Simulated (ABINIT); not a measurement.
K2S:

```
K S
1.0
     0.00000    3.70694    3.70694
     3.70694    0.00000    3.70694
     3.70694    3.70694    0.00000
K S
2 1
Cartesian
  1.8535 1.8535 1.8535
  5.5604 5.5604 5.5604
  0.0000 0.0000 0.0000
```

The cell is a database's computed one.

Base run:

| Item | Value |
| --- | --- |
| Program | ABINIT 10.8.3 (patched build) |
| Functional | HSE06 |
| Potentials or basis | SPMS NC PBE v1.0 |
| Cutoff | 490 eV |
| k mesh | 4 × 4 × 4 |
| Occupations | fixed |
| Spin | no spin polarisation |

Its results: band gap on the k mesh 3.26 eV, indirect (least direct gap 3.44 eV); pressure 0.0 GPa.

**Question.** After a change of settings the same cell gave: band gap on the k mesh 4.00 eV, indirect (least direct gap 4.18 eV); pressure 0.0 GPa. Which change was it?
A. functional from HSE06 to PBEsol
B. functional from HSE06 to PBE
C. functional from HSE06 to PBE0

**Answer.** C.

Caveats: the potentials were made for another functional, which shifts forces and pressure; Libxc's HSE differs a little from that of other programs (some runs).

Wall-clock times with 3 atoms in the input: PBE single point, 2.3 s; PBEsol single point, 2.4 s; PBE0 single point, 9.2 min; HSE06 single point, 9.4 min. They ran on 8 MPI ranks of Arm Neoverse V2. This isn't a like-for-like benchmark. The hosts were shared, so the times are rough.
